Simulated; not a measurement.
# CdH2O2: the cell at several levels of theory

How does the equilibrium cell of CdH2O2 in the database structure depend on the functional? It is relaxed with PBE-D3(BJ), r2SCAN+rVV10 and PBE-D4.

The runs shown are made with an electronic-structure code. PAW datasets, plane waves, zero pressure. The values are computed, spin-unpolarised, and not measurements.

### 1 The cell

It is trigonal, P-3m1 (No. 164); conventional cell a = 3.516 Å, c = 4.643 Å, 9.94 Å³ an atom. Around Cd lie 6 O at 2.32 Å; around H lie 1 O at 0.97 Å; around O lie 1 H at 0.97 Å.

The structure in full:

```cif
data_structure
_symmetry_space_group_name_H-M 'P-3m1'
_symmetry_Int_Tables_number 164
_cell_length_a 3.5155
_cell_length_b 3.5155
_cell_length_c 4.6430
_cell_angle_alpha 90.000
_cell_angle_beta 90.000
_cell_angle_gamma 120.000
_cell_volume 49.69
loop_
_atom_site_label
_atom_site_type_symbol
_atom_site_symmetry_multiplicity
_atom_site_Wyckoff_symbol
_atom_site_fract_x
_atom_site_fract_y
_atom_site_fract_z
_atom_site_occupancy
Cd1 Cd 1 a 0.00000 0.00000 0.00000 1
H1 H 2 d 0.66667 0.33333 0.55096 1
O1 O 2 d 0.66667 0.33333 0.75937 1
```

### 2 Relaxation with PBE-D3(BJ)

Input file input.yaml:

```yaml
crystal:
  lattice:
    - [3.5155259648, 0.0, 0.0]
    - [-1.7577629824, 3.0445347931, 0.0]
    - [0.0, 0.0, 4.64297929]
  atoms:
    - { symbol: Cd, position: [0.0, 0.0, 0.0] }
    - { symbol: H, position: [0.66666667, 0.33333333, 0.55096072] }
    - { symbol: H, position: [0.33333333, 0.66666667, 0.44903928] }
    - { symbol: O, position: [0.66666667, 0.33333333, 0.759372] }
    - { symbol: O, position: [0.33333333, 0.66666667, 0.240628] }
kpoints:
  mp_grid: { grid: [12, 12, 6] }
hamiltonian:
  xc: pbe
  dispersion: d3bj
scf:
  occupations: { method: fermi_dirac, width: 0.02 }
relax:
  f_tol: 0.005
  cell: {}
```

Run with:

```bash
$ dft run input.yaml --threads 4 --pin off --max-ram 5529MiB --backend cpu --events-out ev --progress --plain --runs-dir out
```

The log of the run (excerpt; [...] marks lines left out):

```text
Warning: RAYON_NUM_THREADS=4 ignored (pool sized by the plan → 4); use --threads N
[...]
Pseudopotentials: kind: paw
Pseudopotential: Cd, paw, valence charge 20, recommended cutoff 420 eV (normal), Cd.paw
Pseudopotential: H, paw, valence charge 1, recommended cutoff 420 eV (normal), H.paw
Pseudopotential: O, paw, valence charge 6, recommended cutoff 420 eV (normal), O.paw
Functional definition: PBE
[...]
Crystal: 5 atoms, lattice volume = 49.694 Å³
Basis set: ecut = 420 eV, 981 PW (Γ), exchange–correlation on 48×48×64 points (8 copies of the dense FFT grid, shifted against one another)
Bands: 22, of which v1, the nominal top of the filled ones, is band 17 counted from 1 (16 counted from 0)
Symmetry: 12 space group operations
Space group: P-3m1 (ITA 164), of the structure as read, at distance tolerance 3.7e-5 Å
k-points: 100 of 864
[...]
SCF iter   1: F=—  HF=-9421.908982 eV  |F-HF|=—  |Δ(HF+E_count)|=         —  Δρ=1.56e-3  dr2=1.01e-3  ethr=1.77e-3  ⟨swp⟩=5.2  Hψ=9456  notcnv=0
[...]
relax step   1: F+E_penalty+E_count = -9421.90914033 eV  Δ(F+E_penalty+E_count) = +0.000e0 eV  max|allowed force component| = 2.494e-1 eV/Å  Δτ_max = 0.0000 Å  P = +1.342 GPa  Ω = 49.694 Å³  (6 SCF iters, dr2 threshold 1.00e-7 eV, accepted)
[...]
SCF converged after 5 iterations
Free energy (F): -9421.913986 eV
[...]
E sigma→0 (E₀):  -9421.913986 eV
Fermi energy:    6.898490 eV
[...]
--- Forces (eV/Å), atoms counted from 1 ---
  atom   1  Cd    -0.00000000    -0.00000000     0.00000000
  atom   2  H     -0.00000000     0.00000000     0.00058457
  atom   3  H     -0.00000000     0.00000000    -0.00058457
  atom   4  O      0.00000000     0.00000000    -0.00194693
  atom   5  O      0.00000000    -0.00000000     0.00194693
[...]
--- Stress (GPa, compression-positive) ---
        0.026112      -0.000000      -0.000000
       -0.000000       0.026112       0.000000
       -0.000000       0.000000      -0.014901
  P = ⅓ Tr σ = 0.0124 GPa (0.124 kbar)
--- Relaxed structure (6 steps of the walk, 6 accepted, 2 SCFs on fresh bases) ---
  F+E_penalty+E_count = -9421.91398630 eV   max|allowed force component| = 1.947e-3 eV/Å   (the final SCF, on the basis selected at the relaxed cell)
  cell:  # Å, volume = 50.0753 Å³
    - [3.5458492039268306, -4.964640835515624e-33, -3.398988939641571e-19]
    - [-1.7729246019634153, 3.0707954885894635, 1.6994944698207367e-19]
    - [-4.489068040435198e-19, -7.783074922676027e-33, 4.5988877867008355]
  atoms:
    - { symbol: Cd, position: [-6.505835531559654e-35, -6.325859532716079e-36, -1.1208687575107451e-19] }
    - { symbol: H, position: [0.6666666666666666, 0.3333333333333333, 0.5485743966762535] }
    - { symbol: H, position: [0.3333333333333333, 0.6666666666666666, 0.45142560332374637] }
    - { symbol: O, position: [0.6666666666666666, 0.3333333333333333, 0.7601703103714303] }
    - { symbol: O, position: [0.3333333333333333, 0.6666666666666666, 0.23982968962856974] }
```

Wall time 17 s (4 threads of Arm Neoverse N1, shared host); peak memory 0.41 GiB.

The steps:

```
step  energy change (meV/atom)  largest force (eV/Å)  pressure (GPa)  volume (Å³/atom)
   1                       0.0                0.2494            1.34             9.939
   2                      -0.2                0.0805            0.03            10.072
   3                      -0.6                0.0278           -0.04            10.004
   4                      -0.5                0.0071            0.01            10.017
   5                      -0.5                0.0013            0.00            10.017
   6                      -0.9                0.0010            0.06            10.017
   7                      -0.9                0.0020            0.01            10.015
   8                      -1.0                0.0019            0.01            10.015
```

Step 6 solves the same cell on a plane-wave basis chosen anew, so the energy can jump there without a move.

The table lists every geometry solved, with passes on a fresh basis, whose energies don't compare exactly with the rows above.

|  | before | after | change |
| --- | --- | --- | --- |
| a (Å) | 3.516 | 3.546 | +0.86 % |
| c (Å) | 4.643 | 4.599 | -0.95 % |
| volume (Å³/atom) | 9.939 | 10.015 | +0.77 % |
| shortest distance (Å) | 0.968 | 0.973 | +0.56 % |
| space group | P-3m1 | P-3m1 | same |

(Part 1 of 2 ends here.)
